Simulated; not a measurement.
A first try at a scan of the Hubbard U of LiMnO2, space group P3m1, using the DFT code, driven from Python.

The script, `limno2.py`:
```python
import dft as az
from ase import Atoms
import numpy as np

params = {
    "ecut": 420,
    "smearing": "fermi_dirac",
    "sigma": 0.1,
}


def count_gap(report):
    # lowest empty less highest filled band, counting bands; zero where they overlap
    return max(report.get("gap_by_band_count_ev") or 0.0, 0.0)

atoms = Atoms(
    ["Li", "Mn", "O", "O"],
    scaled_positions=[
        (0.0, 0.0, 0.41832),
        (1 / 3, 2 / 3, 0.98142),
        (2 / 3, 1 / 3, 0.20684),
        (0.0, 0.0, 0.78483),
    ],
    cell=[
        (2.87343, 0.0, 0.0),
        (-1.43672, 2.48846, 0.0),
        (0.0, 0.0, 5.14332),
    ],
    pbc=True,
)
atoms.set_initial_magnetic_moments([0.0, 5.2, 0.0, 0.0])
system = az.Crystal.from_ase(atoms)

job = system.calculation()
job = job.functional(az.Functional.PBESOL)
job = job.basis(params["ecut"])
job = job.occupations(params["smearing"], width=params["sigma"])
job = job.spin("collinear")
job = job.band_table()
rows = []
for u in [1.0, 3.0, 5.0, 7.0]:
    rep = job.hubbard("Mn", "d", u_eff=u).run().report
    shell = rep["hubbard"]["n_scf"]
    rows.append((u, count_gap(rep), sum(shell) / len(shell), max(abs(m) for m in rep["site_moments_mub"]), rep["n_iterations"]))
lines = [",".join(["U_eff eV", "gap by band count eV", "Mn d occupation (projector)", "largest moment muB", "iterations"])] + [",".join(f"{v:.4f}" if isinstance(v, float) else str(v) for v in row) for row in rows]
print("\n".join(lines))
with open("plus_u.csv", "w") as handle:
    handle.write("\n".join(lines) + "\n")
print("eigenvalues of the first occupation matrix at the last U, by spin:")
for channel in rep["hubbard"]["n_eig"][0]:
    print("  ", " ".join(f"{n:.3f}" for n in channel))
```

```console
$ python limno2.py
Traceback (most recent call last):
  File "limno2.py", line 42, in <module>
    rep = job.hubbard("Mn", "d", u_eff=u).run().report
          ~~~~~~~~~~~~~~~~~~~~~~~~~~~~~~~~~~~^^
  ...
dft.errors.InputError: no k-points: add .kpoints(mesh), or .kpoints with spacing=, density= or length=, or points= for k-points listed one by one  [kpoints.mp_grid]
```
(Library frames cut from the traceback.)

Why does it end like this?

The fault: the k-points aren't stated. The correction:

`limno2.py`
```python
import dft as az
from ase import Atoms
import numpy as np

params = {
    "ecut": 420,
    "k_length": 24,
    "smearing": "fermi_dirac",
    "sigma": 0.1,
}


def count_gap(report):
    # lowest empty less highest filled band, counting bands; zero where they overlap
    return max(report.get("gap_by_band_count_ev") or 0.0, 0.0)

atoms = Atoms(
    ["Li", "Mn", "O", "O"],
    scaled_positions=[
        (0.0, 0.0, 0.41832),
        (1 / 3, 2 / 3, 0.98142),
        (2 / 3, 1 / 3, 0.20684),
        (0.0, 0.0, 0.78483),
    ],
    cell=[
        (2.87343, 0.0, 0.0),
        (-1.43672, 2.48846, 0.0),
        (0.0, 0.0, 5.14332),
    ],
    pbc=True,
)
atoms.set_initial_magnetic_moments([0.0, 5.2, 0.0, 0.0])
system = az.Crystal.from_ase(atoms)

job = system.calculation()
job = job.functional(az.Functional.PBESOL)
job = job.basis(params["ecut"])
job = job.kpoints(length=params["k_length"])
job = job.occupations(params["smearing"], width=params["sigma"])
job = job.spin("collinear")
job = job.band_table()
rows = []
for u in [1.0, 3.0, 5.0, 7.0]:
    rep = job.hubbard("Mn", "d", u_eff=u).run().report
    shell = rep["hubbard"]["n_scf"]
    rows.append((u, count_gap(rep), sum(shell) / len(shell), max(abs(m) for m in rep["site_moments_mub"]), rep["n_iterations"]))
lines = [",".join(["U_eff eV", "gap by band count eV", "Mn d occupation (projector)", "largest moment muB", "iterations"])] + [",".join(f"{v:.4f}" if isinstance(v, float) else str(v) for v in row) for row in rows]
print("\n".join(lines))
with open("plus_u.csv", "w") as handle:
    handle.write("\n".join(lines) + "\n")
print("eigenvalues of the first occupation matrix at the last U, by spin:")
for channel in rep["hubbard"]["n_eig"][0]:
    print("  ", " ".join(f"{n:.3f}" for n in channel))
```

With that change:

Running `python limno2.py` prints:
```text
DeckWarning: where an SCF of this run starts from atoms to list the orders of its open shells, Mn (site 1, from 0) starts with 5.00 μB on its 3d shell, in the place of the 5.20 μB that the deck gives it: its open shells can hold no more by Hund's first rule. To start from spheres of the given moment, type scf.initial_density.shell_occupations: []
U_eff eV,gap by band count eV,Mn d occupation (projector),largest moment muB,iterations
1.0000,0.0000,5.4057,1.7401,2
3.0000,0.0000,5.1526,3.3884,16
5.0000,0.0000,5.1097,3.4692,2
7.0000,0.0000,5.0815,3.5709,2
eigenvalues of the first occupation matrix at the last U, by spin:
   0.663 0.946 0.996 0.996 0.998
   0.049 0.052 0.052 0.158 0.173
```
(Warnings from the package without file and line.)

Reading the output:
- Other magnetic orders than the one started from may lie lower.
- For a metal this k-point mesh is coarse: on a finer one energies can move by several to tens of meV an atom and pressures by half a GPa or more, differences at one mesh by less.
- A gap by band count of zero or less means overlapping bands, a metal.
- With one magnetic atom the cell can hold only ferromagnetic order.
- This cell is a computed structure, which may not be the phase found in nature.
- Gaps and levels are Kohn-Sham values on a finite set of k-points.
- Shell occupations and the effect of U depend on the projectors; a run with no .spin step is spin-unpolarised, and each U may end in a state that isn't the lowest.
- Finished in 17 min on 1 thread of Arm Neoverse V1, with other jobs on the host, peak memory 1.5 GiB.
